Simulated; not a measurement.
A (100) slab of ScCu (Pm-3m (No. 221)), 8 planes, outer planes Cu (top) and Sc (bottom), with 8 atoms (Sc4Cu4) in a surface cell of A = 10.619 Å², as cut from the bulk:

```yaml
crystal:
  lattice:
    - [3.25868, 0.00000, 0.00000]
    - [0.00000, 3.25868, 0.00000]
    - [0.00000, 0.00000, 26.40537]
  atoms:
    - { symbol: Sc, position: [0.50000, 0.50000, 0.28403] }
    - { symbol: Cu, position: [0.00000, 0.00000, 0.34574] }
    - { symbol: Sc, position: [0.50000, 0.50000, 0.40744] }
    - { symbol: Cu, position: [0.00000, 0.00000, 0.46915] }
    - { symbol: Sc, position: [0.50000, 0.50000, 0.53085] }
    - { symbol: Cu, position: [0.00000, 0.00000, 0.59256] }
    - { symbol: Sc, position: [0.50000, 0.50000, 0.65426] }
    - { symbol: Cu, position: [0.00000, 0.00000, 0.71597] }
```

Theory: DFT PBE, scalar-relativistic, plane waves, PAW. Cutoff 420 eV; k points 11×11×1 on the computed 8-atom cell (Γ-centred); Gaussian smearing, width 0.10 eV; no spin polarisation. The cell repeats along c with a dipole correction in the vacuum.

Against the same 8 atoms in the bulk, the slab as cut lies 2.124 eV higher and the relaxed slab 2.055 eV higher.

(1) Work out the surface energy before and after relaxation.

(2) What is the ideal work of this cut, per area?

## Answers

(1) The slab has two faces, so γ = (E_slab − N·E_bulk)/(2A), the mean of both. As cut: 2.124/(2 × 10.619) = 0.1000 eV/Å², and 1 eV/Å² = 16.02 J/m², so γ = 1.60 J/m². Relaxed: 2.055/(2 × 10.619) = 0.0968 eV/Å² = 1.55 J/m². Relaxation recovers 3 % of the cost of cutting.

(2) Griffith's ideal work is 2γ: 3.20 J/m² if the new faces stay rigid, 3.10 J/m² if they relax. One thickness was run, 8 planes, so γ can still shift with it.

Wall times, where recorded: PBE cell relaxation (2 atoms), 23 s on one thread of Arm Neoverse V1; PBE single point (2 runs, 2 to 8 atoms), 3.3 to 84 s each on one thread (processor not recorded); PBE relaxation (8 atoms), 8.4 min on one thread (processor not recorded). The times give a sense of scale, and aren't a controlled comparison. Some hosts were shared with other jobs. The program was a development build.
